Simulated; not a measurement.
## ZnCdSe2: rattling a relaxed structure

It was relaxed at this level from a Materials Project cell.

Computed with DFT PBE, scalar-relativistic, plane waves, PAW. Settings: cutoff 420 eV, Γ-centred mesh 8×8×6 on the computed 4-atom cell, Gaussian smearing of 0.02 eV; no spin polarisation.

The cell below (4 atoms, space group P-4m2 (No. 115)) is relaxed within its symmetry.

```
Zn Cd Se
1.0
     4.19633    0.00000    0.00000
     0.00000    4.19633    0.00000
     0.00000    0.00000    6.01995
Zn Cd Se
1 1 2
Direct
  0.50000 0.50000 0.50000
  0.00000 0.00000 0.00000
  0.00000 0.50000 0.72701
  0.50000 0.00000 0.27299
```

For the test a repeat of it with 8 atoms (edges 4.20, 6.02, 8.39 Å) was strained at random (σ = 1.5 % a component), the atoms were moved at random (σ = 0.15 Å), and all was relaxed again on a coarse 4×2×2 mesh (in the run’s order of axes) with 0.10 eV smearing, with no symmetry imposed.

Question: Is the structure stable against such a distortion?

Answer: It returns, within 1 meV/atom of the unmoved cell on that mesh and with the same symmetry when read at 0.1 Å (C2 at 0.01 Å, so small strains and shifts remain). So it is stable against the distortions that fit this cell and that this random move excites. Modes that don't fit the cell aren't tested.

Wall times, where recorded: PBE single point (8 atoms), 11 s; PBE cell relaxation (2 runs, 4 to 8 atoms), 93 s to 2.2 min each. They ran on one thread of Intel Xeon at 2.7 GHz. The times give a sense of scale, and aren't a controlled comparison. The hosts were shared, so the times are rough. The program was a development build.
